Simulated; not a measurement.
## Bands of PbSe

```
Pb Se
1.0
     0.00000    3.06215    3.06215
     3.06215    0.00000    3.06215
     3.06215    3.06215    0.00000
Pb Se
1 1
Direct
  0.00000 0.00000 0.00000
  0.50000 0.50000 0.50000
```

Atoms are numbered in the order listed.

The cell is COD entry 9008695, as deposited and not checked against the literature; nothing was relaxed.

Spin–orbit coupling is left out, though it moves levels of the heavy atoms by tenths of an eV or more.

The calculation used DFT, r2SCAN, all-electron LAPW, scalar-relativistic.

Numerical set-up: a Γ-centred 9×9×9 k mesh, Fermi–Dirac smearing of 0.01 eV, basis error target 0.25 meV/atom, no spin polarisation.

Points in fractions of the reciprocal vectors of this cell: Γ (0, 0, 0), X (0.5, 0, 0.5), U (0.625, 0.25, 0.625), K (0.375, 0.375, 0.75), L (0.5, 0.5, 0.5), W (0.5, 0.25, 0.75). The path runs Γ–X–U–K–Γ–L–W–X. Energies are in eV from the top of the valence band; (×n) counts levels within 4 meV of each other, which need not be degenerate by symmetry.

(1) Metal or insulator at this level of theory?

(2) Tabulate bands 27 to 33, counted from the lowest band of the run, along the path.

Answers

(1) An insulator or semiconductor: gap 0.58 eV, direct at L (0.5, 0.5, 0.5).

(2) 
| k (1/Å) | point | band 27 | band 28 | band 29 | band 30 | band 31 | band 32 | band 33 |
| --- | --- | --- | --- | --- | --- | --- | --- | --- |
| 0.00 | Γ | -6.34 | -2.04 | -2.04 | -2.04 | 5.03 | 5.03 | 5.03 |
| 0.21 |  | -6.69 | -2.18 | -2.18 | -1.45 | 3.46 | 4.90 | 4.90 |
| 0.41 |  | -7.29 | -2.55 | -2.55 | -1.02 | 2.15 | 4.94 | 4.94 |
| 0.62 |  | -7.67 | -2.96 | -2.96 | -2.64 | 3.56 | 4.58 | 5.29 |
| 0.82 |  | -7.68 | -4.36 | -3.28 | -3.28 | 4.16 | 5.51 | 5.76 |
| 1.03 | X | -7.54 | -5.15 | -3.40 | -3.40 | 4.01 | 5.98 | 5.98 |
| 1.10 |  | -7.58 | -5.14 | -3.37 | -3.35 | 4.05 | 5.88 | 5.92 |
| 1.17 |  | -7.70 | -5.08 | -3.31 | -3.22 | 4.13 | 5.61 | 5.77 |
| 1.24 |  | -7.87 | -5.00 | -3.20 | -3.01 | 4.17 | 5.23 | 5.68 |
| 1.32 |  | -8.06 | -4.89 | -3.06 | -2.76 | 4.02 | 4.77 | 5.82 |
| 1.39 | U | -8.25 | -4.74 | -2.87 | -2.47 | 3.69 | 4.29 | 5.81 |
| 1.51 |  | -8.33 | -4.58 | -3.29 | -1.76 | 2.96 | 4.43 | 5.60 |
| 1.64 |  | -8.38 | -4.27 | -3.81 | -1.03 | 2.15 | 4.80 | 5.27 |
| 1.77 |  | -8.38 | -4.27 | -3.81 | -1.03 | 2.15 | 4.80 | 5.27 |
| 1.89 |  | -8.33 | -4.58 | -3.29 | -1.76 | 2.96 | 4.43 | 5.60 |
| 2.02 | K | -8.25 | -4.74 | -2.87 | -2.47 | 3.69 | 4.29 | 5.81 |
| 2.23 |  | -8.56 | -4.15 | -2.19 | -1.47 | 2.39 | 2.95 | 5.13 |
| 2.45 |  | -8.30 | -3.42 | -1.60 | -0.53 | 1.43 | 2.28 | 4.62 |
| 2.67 |  | -7.59 | -2.70 | -1.60 | -0.79 | 2.12 | 2.81 | 4.51 |
| 2.89 |  | -6.76 | -2.21 | -1.90 | -1.62 | 3.82 | 4.14 | 4.80 |
| 3.11 | Γ | -6.34 | -2.04 | -2.04 | -2.04 | 5.03 | 5.03 | 5.03 |
| 3.28 |  | -6.64 | -2.01 | -2.01 | -1.82 | 4.26 | 4.54 | 4.54 |
| 3.46 |  | -7.34 | -1.93 | -1.93 | -1.33 | 3.01 | 3.62 | 3.62 |
| 3.64 |  | -8.14 | -1.80 | -1.80 | -0.81 | 1.91 | 2.75 | 2.75 |
| 3.82 |  | -8.79 | -1.67 | -1.67 | -0.33 | 1.04 | 2.13 | 2.13 |
| 3.99 | L | -9.06 | -1.62 | -1.62 | 0.00 | 0.58 | 1.91 | 1.91 |
| 4.14 |  | -9.00 | -2.12 | -1.81 | -0.49 | 1.00 | 2.19 | 2.66 |
| 4.28 |  | -8.83 | -2.98 | -2.53 | -0.85 | 1.48 | 3.11 | 3.86 |
| 4.43 |  | -8.58 | -3.72 | -3.43 | -0.91 | 1.81 | 4.26 | 4.80 |
| 4.57 |  | -8.33 | -4.22 | -4.12 | -0.90 | 2.06 | 5.07 | 5.21 |
| 4.72 | W | -8.22 | -4.39 | -4.39 | -0.89 | 2.16 | 5.29 | 5.29 |
| 4.82 |  | -8.17 | -4.64 | -4.12 | -1.25 | 2.61 | 4.93 | 5.65 |
| 4.92 |  | -8.02 | -4.86 | -3.85 | -1.98 | 3.58 | 4.59 | 5.97 |
| 5.03 |  | -7.81 | -5.02 | -3.61 | -2.69 | 4.29 | 4.67 | 6.23 |
| 5.13 |  | -7.62 | -5.12 | -3.45 | -3.20 | 4.09 | 5.59 | 6.07 |
| 5.23 | X | -7.54 | -5.15 | -3.40 | -3.40 | 4.01 | 5.98 | 5.98 |

Time and hardware: the run behind this (2 atoms in its input) took 24 s of wall time on one thread of AMD EPYC 7R43 (Zen 3), with a peak memory of 0.48 GiB. Launch command: `dft run input.yaml --threads 1 --pin off --max-ram 2048MiB --backend cpu --events-out ev --progress --plain --runs-dir out`. The host was shared, and the program was a development build.
